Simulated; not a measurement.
BeNi:

```xyz
2
Lattice="2.5870 0.0000 0.0000 0.0000 2.5870 0.0000 0.0000 0.0000 2.5870" Properties=species:S:1:pos:R:3 pbc="T T T"
Ni    1.2935    1.2935    1.2935
Be    0.0000    0.0000    0.0000
```

The cell comes from a database or a generator and needn't be the stable form of this composition.

- Program: an electronic-structure code
- Task: relaxation of cell and atoms
- Functional: PBE
- Potentials or basis: all-electron LAPW, scalar-relativistic
- Basis error allowed: 0.001 eV/atom
- k mesh: 7 × 7 × 7
- Occupations: fermi-dirac, width 0.05 eV
- Spin: collinear spin, ferromagnetic start
- Starting moments: [1.0, 0.0] μB

At the start: volume 8.66 Å³/atom.

Problem. Where does the relaxation end?

Solution. Over 5 steps the energy falls by 4.2 meV/atom and the volume is 8.91 Å³/atom (+2.9 %); space group Pm-3m (No. 221, to 0.05 Å); moment 0.00 μB per cell.

Step by step:
```
step  energy change (eV)  largest force (eV/Å)  volume (Å³)
   1              0.0000                0.0000        17.31
   2             -0.0060                0.0000        17.54
   3             -0.0083                0.0000        17.80
   4             -0.0083                0.0000        17.81
   5             -0.0083                0.0000        17.81
```

Final structure:
```
CELL_PARAMETERS angstrom
2.61158 0.00000 0.00000
0.00000 2.61158 0.00000
0.00000 0.00000 2.61158
ATOMIC_POSITIONS crystal
Ni 0.50000 0.50000 0.50000
Be 0.00000 0.00000 0.00000
```

Caveat: the k mesh is thin for a metal, which can move the energy by tens of meV per atom; the starting moments weren't kept.

The PBE cell relaxation behind this (2 atoms in its input) needed 13 s on 2 threads of Arm Neoverse V2, with a peak memory of 0.33 GiB. The command was `dft run input.yaml --threads 2 --pin off --max-ram 6144MiB --backend cpu --events-out ev --progress --plain --runs-dir out`. The host was shared with other jobs. The program was a development build.
